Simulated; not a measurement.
# Ta2CS2 (R-3m): equation of state

How stiff is Ta2CS2 in PBE, and what volume does it want? The cell is scaled to several volumes.

All numbers are computed with an electronic-structure code; they aren't measurements. Logs are shortened: lines on timing, memory, paths and dates and some standing lists are left out, and cuts for length are marked.

## 1. The crystal as given

Symmetry: R-3m, No. 166, trigonal system. The conventional cell has a = 3.288 Å, b = 3.288 Å, c = 26.594 Å, α = 90.00°, β = 90.00°, γ = 120.00°. Ta (site symmetry 3m) has 3 C at 2.24 Å and 3 S at 2.48 Å as nearest neighbours. Around S (site symmetry 3m) lie 3 Ta at 2.48 Å. C (site symmetry -3m) is surrounded by 6 Ta at 2.24 Å.

The cell comes from a database or a generator and needn't be the stable form of this composition.

## 2. Single point, PBE, 15.60 Å³/atom (volume scaled by 0.94)

The input, input.yaml:

```yaml
crystal:
  lattice:
    - [1.6103625786, 0.9297432682, 8.6838528104]
    - [-1.6103625786, 0.9297432682, 8.6838528104]
    - [0.0, -1.8594865365, 8.6838528104]
  atoms:
    - { symbol: Ta, position: [0.3778369, 0.3778369, 0.3778369] }
    - { symbol: Ta, position: [0.6221631, 0.6221631, 0.6221631] }
    - { symbol: S, position: [0.22857804, 0.22857804, 0.22857804] }
    - { symbol: S, position: [0.77142196, 0.77142196, 0.77142196] }
    - { symbol: C, position: [0.0, 0.0, 0.0] }
hamiltonian:
  xc: pbe
  pseudopotentials: { kind: paw }
kpoints:
  mp_grid: { grid: [9, 9, 9] }
scf:
  occupations: { method: fermi_dirac, width: 0.05 }
output:
  forces: true
  stress: true
  eigenvalues: true
```

Potentials or basis: built-in PAW.

Launch:

```bash
dft run input.yaml --threads 2 --pin off --max-ram 5120MiB --backend cpu --events-out ev --progress --plain --runs-dir out
```

The program printed:

```text
Warning: RAYON_NUM_THREADS=2 ignored (pool sized by the plan → 2); use --threads N
basis.fft_grid_basis auto: the FFT boxes are laid along the combinations [[1, 0, -1], [0, 1, -1], [0, 0, 1]] of the cell's own vectors, 3.221, 3.221 and 8.881 Å long. The dense box has 24×24×60 points. Along the cell's own vectors, as sized, it would have 60×60×60, 6.25 times as many. Of the 12 symmetry operations that the crystal satisfies within crystal.symmetry.tolerance (time reversal apart; of a slab, those that keep its plane) the dense box along the cell's own vectors carries 12, and the one as laid loses 8 of those. basis.fft_grid_basis: typed keeps the cell's own vectors: state it where this run's energies or levels are differenced outside the engine with another run's, or held beside a run that keeps those vectors.
Engine: dft, x86_64-unknown-linux-gnu
Pseudopotentials: kind: paw
Pseudopotential: Ta, paw, valence charge 13, recommended cutoff 420 eV (normal), Ta.paw
Pseudopotential: S, paw, valence charge 6, recommended cutoff 420 eV (normal), S.paw
Pseudopotential: C, paw, valence charge 4, recommended cutoff 420 eV (normal), C.paw
Functional definition: PBE
  parameter kappa = 0.804
  parameter beta = 0.06672455060314922
  exchange = pbe_x(kappa = kappa, mu = beta*pi^2/3)
  correlation = pbe_c(beta = beta)
Crystal: 5 atoms, lattice volume = 78.010 Å³
Basis set: ecut = 420 eV, 1541 PW (Γ), FFT grids on a1−a3, a2−a3, a3, exchange–correlation on 48×48×120 points (8 copies of the dense FFT grid, shifted against one another)
Bands: 26, of which v1, the nominal top of the filled ones, is band 21 counted from 1 (20 counted from 0)
Symmetry: 12 space group operations
Space group: R-3m (ITA 166), of the structure as read, at distance tolerance 4.3e-5 Å
k-points: 85 of 729
Non-local potential: Ta, projectors of the file, l = 0: 3, l = 1: 2, l = 2: 2, l = 3: 1
Non-local potential: S, projectors of the file, l = 0: 2, l = 1: 2, l = 2: 2
Non-local potential: C, projectors of the file, l = 0: 2, l = 1: 2, l = 2: 1
PAW form: soft (Blöchl's): semilocal exchange-correlation on the pseudo side does not see the compensation charge
PAW one-centre angular grid: Ta, 590 points (default); XC on 64 Gauss nodes
PAW one-centre angular grid: S, 110 points (default); XC on 64 Gauss nodes
PAW one-centre angular grid: C, 110 points (default); XC on 64 Gauss nodes
Initial density: superposition of atomic densities (neutral atoms: chi_scale 0, normalization atom), corrected by the library's trained network
Initial wavefunctions: pseudopotential atomic-orbital guess
Functional: x = pbe(κ = 0.804, μ = 0.2195149727645171), c = pbe(β = 0.06672455060314922)
SCF iter   1: F=—  HF=-21924.059063 eV  |F-HF|=—  |Δ(HF+E_count)|=         —  Δρ=4.97e-3  dr2=1.58e-1  ethr=1.77e-3  ⟨swp⟩=6.8  Hψ=11214  notcnv=0
preconditioner: auto → LDOS  [metal: Δε(μ)=0.048 eV  Ē_g=8.384 eV  σ=0.050 eV  W_gap=0.24  n_scr=24 (ndim 8)  ℏωp=21.4 eV  f_vac=0.026  D(μ)=1.33/eV (n_scr^D=4)  β→1.0]
SCF iter   2: F=—  HF=-21924.044818 eV  |F-HF|=—  |Δ(HF+E_count)|=   1.42e-2  Δρ=2.74e-3  dr2=2.97e-2  ethr=3.77e-4  ⟨swp⟩=3.0  Hψ=3802  notcnv=0  defer=24
SCF iter   3: F=—  HF=-21924.040922 eV  |F-HF|=—  |Δ(HF+E_count)|=   3.90e-3  Δρ=7.22e-4  dr2=1.24e-3  ethr=7.06e-5  ⟨swp⟩=2.0  Hψ=3132  notcnv=0  defer=24
SCF iter   4: F=—  HF=-21924.040654 eV  |F-HF|=—  |Δ(HF+E_count)|=   2.68e-4  Δρ=1.71e-4  dr2=2.23e-5  ethr=2.95e-6  ⟨swp⟩=2.0  Hψ=3264  notcnv=0  defer=24
SCF iter   5: F=—  HF=-21924.040735 eV  |F-HF|=—  |Δ(HF+E_count)|=   8.12e-5  Δρ=4.00e-5  dr2=6.04e-7  ethr=5.32e-8  ⟨swp⟩=2.7  Hψ=4238  notcnv=0  defer=24
SCF iter   6: F=-21924.040735 eV  HF=-21924.040735 eV  |F-HF|=1.12e-8  |Δ(HF+E_count)|=   2.54e-7  Δρ=8.84e-6  dr2=4.71e-8  ethr=2.38e-10  ⟨swp⟩=8.8  Hψ=11029  notcnv=0
SCF 1 converged in 6 iterations: F = -21924.040735 eV  dr2 = 4.71e-8
SCF converged after 6 iterations
Free energy (F): -21924.040735 eV
Harris-Foulkes:  -21924.040735 eV  (|F-HF|=1.12e-8)
Internal energy: -21924.030316 eV  (E = F + TS)
E sigma→0 (E₀):  -21924.035526 eV
Entropy (-TS):   -0.010419 eV (-2.084 meV/atom)
Fermi energy:    13.188527 eV
--- Per-component energies (eV) ---
  E_band       = -293.607288
  E_kinetic    = 1045.915961
  E_local      = -3462.627396  (includes V_loc(G=0)·N_el)
  E_nonlocal   = 114.063787
  E_hartree    = 1451.580592
  E_xc         = -684.653239
  E_vxc        = -649.764413  (∫ρ·V_xc dr)
  E_paw        = -18094.297191  (= ΣΔE_a)
  E_vpaw       = -244.360317  (= ΣTr[D̂ρ^β])
  E_aug_tail   = 0.000269  (compensation charges beyond the density's cutoff)
  E_ewald      = -2294.013100
  E_smearing   = -0.010419  (= −TS)
  E_closure    = 0.000000  (closes the sum)
  Σ components = -21924.040735   (vs F -21924.040735, Δ=0.00e0)
--- Forces (eV/Å), atoms counted from 1 ---
  atom   1  Ta     0.00000000     0.00000000    -0.05401662
  atom   2  Ta     0.00000000    -0.00000000     0.05401662
  atom   3  S      0.00000000     0.00000000    -1.33883094
  atom   4  S     -0.00000000    -0.00000000     1.33883094
  atom   5  C     -0.00000000     0.00000000    -0.00000000
  max |Σ_I F_I| component: 7.23e-19 eV/Å
--- Stress (GPa, compression-positive) ---
       13.771344       0.000000       0.000000
        0.000000      13.771344      -0.000000
        0.000000      -0.000000      15.994483
  P = ⅓ Tr σ = 14.5124 GPa (145.124 kbar)
--- Band table (eV; the first three rows and the last of 85) ---
  k-point 0: bands = ["-55.1775", "-55.1273", "-22.0708", "-21.6223", "-21.6223", "-21.5338", "-21.5338", "-21.5232", "-1.7682", "-0.8616", "1.1887", "5.8692", "7.9918", "7.9918", "8.5924", "10.8234", "10.8234", "11.8901", "12.4250", "12.4250", "13.0081", "13.0081", "13.0235", "15.1441", "15.1441", "15.4549"]
  k-point 1: bands = ["-55.1734", "-55.1259", "-22.0553", "-21.6988", "-21.6423", "-21.5802", "-21.5386", "-21.5061", "-1.5290", "-0.7246", "1.1837", "6.1382", "7.4277", "8.1147", "9.2236", "9.9363", "10.8605", "11.2245", "11.7376", "12.0030", "12.5206", "13.5483", "13.7282", "15.1222", "15.4918", "16.0889"]
  k-point 2: bands = ["-55.1627", "-55.1227", "-22.0273", "-21.8533", "-21.6889", "-21.6808", "-21.5546", "-21.5025", "-0.8910", "-0.3810", "1.1755", "6.6410", "7.2423", "8.3369", "8.7310", "9.2702", "9.9998", "10.6798", "11.2422", "11.3987", "11.9041", "14.0190", "14.3302", "15.2072", "16.4346", "16.4759"]
  k-point 84: bands = ["-55.1734", "-55.1259", "-22.0552", "-21.6988", "-21.6423", "-21.5802", "-21.5386", "-21.5061", "-1.4186", "-0.9165", "1.3177", "5.8495", "7.6656", "8.1143", "9.6060", "10.0175", "10.8684", "10.9441", "11.3501", "11.7241", "12.6292", "13.5549", "14.1502", "15.1260", "15.4853", "15.9232"]
```

It took 2.3 s on 2 threads of Intel Xeon 6975P-C (Granite Rapids), shared host; peak memory 0.5 GiB.

What came out:

```
Free energy            : -21924.0407 eV
Pressure               : 14.5 GPa
Largest force          : 1.339 eV/Å
Band gap on the k mesh : none (metal or under the smearing width)
```

Caveat: forces of over 1 eV/Å show positions far from the minimum, so gaps and moduli don't describe the material at rest.

## 3. Single point, PBE, 15.93 Å³/atom (volume scaled by 0.96)

Changes to input.yaml since step 2:

```diff
@@ -2,5 +2,5 @@
   lattice:
-    - [1.6103625786, 0.9297432682, 8.6838528104]
-    - [-1.6103625786, 0.9297432682, 8.6838528104]
-    - [0.0, -1.8594865365, 8.6838528104]
+    - [1.6217035338, 0.9362909718, 8.7450087183]
+    - [-1.6217035338, 0.9362909718, 8.7450087183]
+    - [0.0, -1.8725819436, 8.7450087183]
   atoms:
```

Potentials or basis: built-in PAW.

Launch:

```bash
dft run input.yaml --threads 2 --pin off --max-ram 5120MiB --backend cpu --events-out ev --progress --plain --runs-dir out
```

Wall time 2.4 s (2 threads of Intel Xeon 6975P-C (Granite Rapids), shared host); peak memory 0.49 GiB.

Results (log left out):

| Item | Value |
| --- | --- |
| Free energy | -21924.1658 eV |
| Pressure | 9.7 GPa |
| Largest force | 0.952 eV/Å |
| Band gap on the k mesh | none (metal or under the smearing width) |

## 4. Single point, PBE, 16.27 Å³/atom (volume scaled by 0.98)

Changes to input.yaml since step 3:

```diff
@@ -2,5 +2,5 @@
   lattice:
-    - [1.6217035338, 0.9362909718, 8.7450087183]
-    - [-1.6217035338, 0.9362909718, 8.7450087183]
-    - [0.0, -1.8725819436, 8.7450087183]
+    - [1.6328880496, 0.942748355, 8.8053210291]
+    - [-1.6328880496, 0.942748355, 8.8053210291]
+    - [0.0, -1.8854967099, 8.8053210291]
   atoms:
```

Launch:

```bash
dft run input.yaml --threads 2 --pin off --max-ram 5120MiB --backend cpu --events-out ev --progress --plain --runs-dir out
```

Run time: 2.4 s. Hardware: 2 threads of Intel Xeon 6975P-C (Granite Rapids), shared host; peak memory 0.5 GiB.

The run converged. Its results:

```yaml
Free_energy: -21924.2437 eV
Pressure: 5.4 GPa
Largest_force: 0.593 eV/Å
Band_gap_on_the_k_mesh: none (metal or under the smearing width)
```

## 5. Single point, PBE, 16.60 Å³/atom

Changes to input.yaml since step 4:

```diff
@@ -2,5 +2,5 @@
   lattice:
-    - [1.6328880496, 0.942748355, 8.8053210291]
-    - [-1.6328880496, 0.942748355, 8.8053210291]
-    - [0.0, -1.8854967099, 8.8053210291]
+    - [1.6439214116, 0.9491184695, 8.8648182463]
+    - [-1.6439214116, 0.9491184695, 8.8648182463]
+    - [0.0, -1.898236939, 8.8648182463]
   atoms:
@@ -22 +22,5 @@
   eigenvalues: true
+  write_density: true
+  write_potential: true
+  elf: true
+  volumetric_format: npy
```

Launch:

```bash
dft run input.yaml --threads 2 --pin off --max-ram 5120MiB --backend cpu --events-out ev --progress --plain --runs-dir out
```

It took 3.2 s on 2 threads of Intel Xeon 6975P-C (Granite Rapids), shared host; peak memory 0.49 GiB.

It converged, with:

| Item | Value |
| --- | --- |
| Free energy | -21924.2790 eV |
| Pressure | 1.5 GPa |
| Largest force | 0.261 eV/Å |
| Band gap on the k mesh | none (metal or under the smearing width) |

## 6. Single point, PBE, 16.93 Å³/atom (volume scaled by 1.02)

Changes to input.yaml since step 5:

```diff
@@ -2,5 +2,5 @@
   lattice:
-    - [1.6439214116, 0.9491184695, 8.8648182463]
-    - [-1.6439214116, 0.9491184695, 8.8648182463]
-    - [0.0, -1.898236939, 8.8648182463]
+    - [1.6548086256, 0.9554042055, 8.9235273628]
+    - [-1.6548086256, 0.9554042055, 8.9235273628]
+    - [0.0, -1.9108084109, 8.9235273628]
   atoms:
@@ -22,5 +22 @@
   eigenvalues: true
-  write_density: true
-  write_potential: true
-  elf: true
-  volumetric_format: npy
```

Potentials or basis: built-in PAW.

Launch:

```bash
dft run input.yaml --threads 2 --pin off --max-ram 5120MiB --backend cpu --events-out ev --progress --plain --runs-dir out
```

Run time: 2.4 s. Hardware: 2 threads of Intel Xeon 6975P-C (Granite Rapids), shared host; peak memory 0.51 GiB.

It converged, with:

| Property | Result |
| --- | --- |
| Free energy | -21924.2760 eV |
| Pressure | -2.0 GPa |
| Largest force | 0.274 eV/Å |
| Band gap on the k mesh | none (metal or under the smearing width) |

## 7. Single point, PBE, 17.26 Å³/atom (volume scaled by 1.04)

Changes to input.yaml since step 6:

```diff
@@ -2,5 +2,5 @@
   lattice:
-    - [1.6548086256, 0.9554042055, 8.9235273628]
-    - [-1.6548086256, 0.9554042055, 8.9235273628]
-    - [0.0, -1.9108084109, 8.9235273628]
+    - [1.6655544373, 0.9616083027, 8.9814739694]
+    - [-1.6655544373, 0.9616083027, 8.9814739694]
+    - [0.0, -1.9232166054, 8.9814739694]
   atoms:
@@ -22 +22,5 @@
   eigenvalues: true
+  write_density: true
+  write_potential: true
+  elf: true
+  volumetric_format: npy
```

Launch:

```bash
dft run input.yaml --threads 2 --pin off --max-ram 5120MiB --backend cpu --events-out ev --progress --plain --runs-dir out
```

Wall time 3.4 s (2 threads of Intel Xeon 6975P-C (Granite Rapids), shared host); peak memory 0.52 GiB.

The run converged. Its results:

- Free energy: -21924.2385 eV
- Pressure: -5.2 GPa
- Largest force: 0.335 eV/Å
- Band gap on the k mesh: none (metal or under the smearing width)

## 8. Single point, PBE, 17.59 Å³/atom (volume scaled by 1.06)

Changes to input.yaml since step 7:

```diff
@@ -2,5 +2,5 @@
   lattice:
-    - [1.6655544373, 0.9616083027, 8.9814739694]
-    - [-1.6655544373, 0.9616083027, 8.9814739694]
-    - [0.0, -1.9232166054, 8.9814739694]
+    - [1.6761633503, 0.9677333615, 9.0386823524]
+    - [-1.6761633503, 0.9677333615, 9.0386823524]
+    - [0.0, -1.935466723, 9.0386823524]
   atoms:
```

Launch:

```bash
dft run input.yaml --threads 2 --pin off --max-ram 5120MiB --backend cpu --events-out ev --progress --plain --runs-dir out
```

Run time: 3.6 s. Hardware: 2 threads of Intel Xeon 6975P-C (Granite Rapids), shared host; peak memory 0.52 GiB.

The run converged. Its results:

```
Free energy            : -21924.1698 eV
Pressure               : -8.0 GPa
Largest force          : 0.601 eV/Å
Band gap on the k mesh : none (metal or under the smearing width)
```

## 9. Equation of state, PBE

Potentials or basis: built-in PAW.

No new run: the results of the series are fitted here.

Results:

| Property | Result |
| --- | --- |
| Equilibrium volume | 16.74 Å³/atom |
| Bulk modulus at fixed shape and positions | 179 GPa |
| Pressure derivative of the bulk modulus | 4.2 |

Energy against volume, from the lowest point:
```
volume (Å³/atom)  energy (meV/atom)
          15.602              47.66
          15.934              22.65
          16.266               7.07
          16.598               0.00
          16.930               0.60
          17.262               8.11
          17.594              21.85
```

Caveat: the cell was scaled at fixed shape and fractional positions, which overstates the stiffness of a crystal with free parameters, most of all of layers and chains.
